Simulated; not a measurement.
# Two states of YbMn₂As₂

```
As Mn Yb
1.0
     8.43192    0.00000    0.00000
    -2.10798    3.65112    0.00000
     0.00000    0.00000    6.94745
As Mn Yb
4 4 2
Direct
  0.16665 0.66670 0.26000
  0.66665 0.66670 0.26000
  0.33335 0.33330 0.74000
  0.83335 0.33330 0.74000
  0.16665 0.66670 0.62000
  0.66665 0.66670 0.62000
  0.33335 0.33330 0.38000
  0.83335 0.33330 0.38000
  0.00000 0.00000 0.00000
  0.50000 0.00000 0.00000
```

The numbers come from plane-wave PAW DFT: PBE, 420 eV, 3×5×3 (shifted by 0, 0.5, 0 steps) k points, fermi-dirac occupations (width 0.016 eV). Nothing was relaxed.

State A: Mn5 down, Mn6 down, Mn7 up, Mn8 up (collinear spin). State B: Mn5 down, Mn6 up, Mn7 up, Mn8 down (collinear spin).

Q: Compare the two self-consistent states.

A: State A is lower by 24.6 meV an atom at zero smearing.

| state | free energy (meV/atom) | largest moment in a small sphere (μB) | net moment (μB/cell) | gap on mesh (eV) | pressure (GPa) | largest force (eV/Å) |
| --- | --- | --- | --- | --- | --- | --- |
| A | 0.0 | 3.60 | 0.00 | metal | -3.5 | 0.16 |
| B | 24.5 | 3.62 | 0.00 | metal | -2.9 | 0.30 |

Origin: a database entry at a rescaled volume. Caveats: the k mesh is coarse if the cell is a metal; f shells without a U or exact exchange are poorly placed.

Cost: of two timed runs behind this (inputs of 10 atoms), the shorter took 75 s of wall time and the longer 1.9 min, on 2 threads (processor not recorded). The program was a development build.
